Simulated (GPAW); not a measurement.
Input of a GPAW 26.7.0 run:

The input run.py:

```python
from ase.filters import FrechetCellFilter
from ase.io import read, write
from ase.optimize import BFGS
from gpaw import GPAW, PW

atoms = read('Pt.cif')

calc = GPAW(mode=PW(600),
            xc='MGGA_X_R2SCAN+MGGA_C_R2SCAN',
            kpts={'size': (7, 7, 7), 'gamma': True},
            occupations={'name': 'fermi-dirac', 'width': 0.05},
            nbands=17,
            convergence={'density': 1e-06, 'energy': 1e-06, 'eigenstates': 1e-10},
            maxiter=150,
            txt='gpaw.txt')
atoms.calc = calc
opt = BFGS(FrechetCellFilter(atoms), trajectory='relax.traj', logfile='-')
done = opt.run(fmax=0.02, steps=100)
calc.write('gs.gpw')
write('result.traj', atoms)
print('Converged:', done)
print('Cell:', atoms.cell.cellpar().round(4))
print('Volume:', round(atoms.get_volume(), 4))
print(atoms.get_scaled_positions().round(5))
```

File Pt.cif:

```cif
data_Pt
_cell_length_a 2.74345946
_cell_length_b 2.76146098
_cell_length_c 2.72051052
_cell_angle_alpha 109.33533122
_cell_angle_beta 109.58856886
_cell_angle_gamma 109.30231778
_space_group_name_H-M_alt 'P1'
_space_group_name_Hall 'P 1'
_space_group_IT_number 1
loop_
_space_group_symop_operation_xyz
'x,y,z'
loop_
_atom_site_label
_atom_site_type_symbol
_atom_site_symmetry_multiplicity
_atom_site_Wyckoff_symbol
_atom_site_fract_x
_atom_site_fract_y
_atom_site_fract_z
_atom_site_occupancy
Pt1 Pt 1 a 0.0000000000 0.0000000000 0.0000000000 1
```

Potentials or basis: GPAW PAW data sets (gpaw-data 1.2.1), pw.

Command:

```bash
$ OMP_NUM_THREADS=1 python run.py
```

Problem. Predict the space group after relaxing (to 0.05 Å).

Solution. Im-3m (No. 229).

Problem. Estimate the relaxed volume.

Solution. 15.49 Å³/atom.

Problem. Predict the relaxed cell.

Solution. a = 2.721 Å, b = 2.720 Å, c = 2.720 Å, α = 109.42°, β = 109.96°, γ = 109.04°.

Problem. Predict the band gap on the k mesh.

Solution. None (metal or under the smearing width).

Step by step:
| step | energy change (eV) | largest force (eV/Å) | pressure (GPa) | volume (Å³) |
| --- | --- | --- | --- | --- |
| 1 | 0.0000 | 0.0000 | -6.24 | 15.90 |
| 2 | -0.0090 | 0.0000 | 0.15 | 15.49 |
| 3 | -0.0094 | 0.0000 | 0.18 | 15.48 |
| 4 | -0.0097 | 0.0000 | 0.02 | 15.49 |

Caveat: the k mesh is coarse (spacing up to 0.40 Å⁻¹), so the values aren't converged; the real-space grid changes only in steps as the cell moves; the PAW data sets were made with another functional, which shifts forces and pressure a little. Spin-orbit coupling is left out, which matters for the levels of Pt.

The r2SCAN cell relaxation behind this took 7 min (wall time) on one thread of Arm Neoverse V1. The host was shared with other jobs, which can slow a run.
